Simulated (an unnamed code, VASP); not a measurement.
**Ag: VASP beside the unnamed code**

```xyz
1
Lattice="0.0000 2.0427 2.0427 2.0427 0.0000 2.0427 2.0427 2.0427 0.0000" Properties=species:S:1:pos:R:3 pbc="T T T"
Ag    0.0000    0.0000    0.0000
```

Alike in both runs: task relaxation of cell and atoms; functional PBE; dispersion D4; k mesh 8 × 8 × 8; occupations methfessel-paxton of order 1, width 0.2 eV; non-collinear spin, spin-orbit coupling; Hubbard terms Ag d U = 7.5 eV.

|  | VASP | unnamed code |
| --- | --- | --- |
| version | VASP 6.6.1 | unnamed code |
| potentials or method | VASP PAW PBE potentials, release 64 (Ag), cutoff 600 eV | all-electron LAPW, relativistic spinors |

|  | VASP | unnamed code | unnamed code less VASP |
| --- | --- | --- | --- |
| gap on the k mesh at the Fermi level, each at its own relaxed structure (eV) | none | none | - |
| net moment per atom (μB) | 0.00 | 0.00 | 0.000 |
| relaxed volume (Å³/atom) | 16.63 | 17.76 | +1.139 |
| relaxed cell length with the largest relative difference (Å) | 2.865 | 2.929 | +0.0639 |
| energy change over the relaxation (meV/atom) | -3 | -9 | -5.7 |

The programs project onto different local orbitals, so the same U acts differently. A gap of «none» marks a metal or a gap that the smearing closes. The unnamed code ran all-electron here, so the differences hold the error of VASP's frozen core and of both bases.

Caveats: the U is typed as a test and isn't derived for this compound; the k mesh is thin for a metal, which can move the energy by tens of meV per atom (unnamed code); U is the effective U less J, on atomic orbitals that reach past the spheres (unnamed code); U without spin polarisation on a metal has little footing (unnamed code); pairwise dispersion overbinds metals, which lowers pressure and volume (unnamed code). The state reached can hang on the start; a lower one may exist.

Run times:

|  | VASP | unnamed code |
| --- | --- | --- |
| wall time | not given | 86 s |
| run on | 1 core | 1 thread |
| processor | AMD EPYC 7R13 | Arm Neoverse V1 |
| launch command | `mpirun -np 1 vasp_ncl > vasp.out` | `dft run input.yaml --threads 1 --pin off --max-ram 3072MiB --backend cpu --events-out ev --progress --plain --runs-dir out` |

Each time is that of a single run on a shared host, so it is rough. The unnamed code's time covers its whole relaxation, of 5 steps. The unnamed code was a development build. These times show the scale of the cost.
